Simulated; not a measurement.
Write the native input for the program that does the following.

- Task: band structure
- Functional: r2SCAN
- Potentials or basis: all-electron LAPW, scalar-relativistic
- Cutoff: 406 eV (chosen from the basis error)
- Basis error allowed: 0.002 eV/atom
- k mesh: 10 × 10 × 5
- Occupations: fermi-dirac, width 0.05 eV
- Spin: no spin polarisation

CuO (Tenorite):

```
Cu O
1.0
     2.34185   -1.71130    0.00000
     2.34185    1.71130    0.00000
    -0.85003    0.00000    5.05787
Cu O
2 2
Direct
  0.50000 0.00000 0.50000
  0.00000 0.50000 0.00000
  0.41840 0.58160 0.75000
  0.58160 0.41840 0.25000
```

One way to write it, as run:

input.yaml

```yaml
crystal:
  lattice:
    - [2.34185, -1.7113, 0.0]
    - [2.34185, 1.7113, 0.0]
    - [-0.8500274268, 0.0, 5.0578693947]
  atoms:
    - { symbol: Cu, position: [0.5, 0.0, 0.5] }
    - { symbol: Cu, position: [0.0, 0.5, 0.0] }
    - { symbol: O, position: [0.4184, 0.5816, 0.75] }
    - { symbol: O, position: [0.5816, 0.4184, 0.25] }
kpoints:
  mp_grid: { grid: [10, 10, 5] }
  band_path:
    path:
      - [0.0, 0.0, 0.0]
      - [-0.5, -0.5, 0.0]
      - [-0.5247847702, -0.5247847702, 0.3275098836]
      - [-0.5, -0.5, 0.5]
      - [-0.6335075857, -0.3664924143, 0.5]
    npoints: 10
scf:
  occupations: { method: fermi_dirac, width: 0.05 }
hamiltonian:
  xc: r2scan
  pseudopotentials: { kind: all_electron, lapw: { basis_error: 0.002 } }
output:
  forces: true
  stress: true
  eigenvalues: true
```

Potentials or basis: all-electron LAPW, scalar-relativistic.

Launch:

```bash
$ dft run input.yaml --threads 2 --pin off --max-ram 8192MiB --backend cpu --events-out ev --progress --plain --runs-dir out
```

Results of the run:

- Pressure: -1.4 GPa
- Largest force: 0.282 eV/Å
- Band gap along the path: none (metal or under the smearing width)

Caveat: the run has no spin polarisation; semilocal functionals often make such compounds metallic where correlation or magnetic order opens a gap, which also shifts bond lengths.

It took 46 s on 2 threads of AMD EPYC 7R13 Processor (Zen 3), on a shared host, peak memory 0.92 GiB.
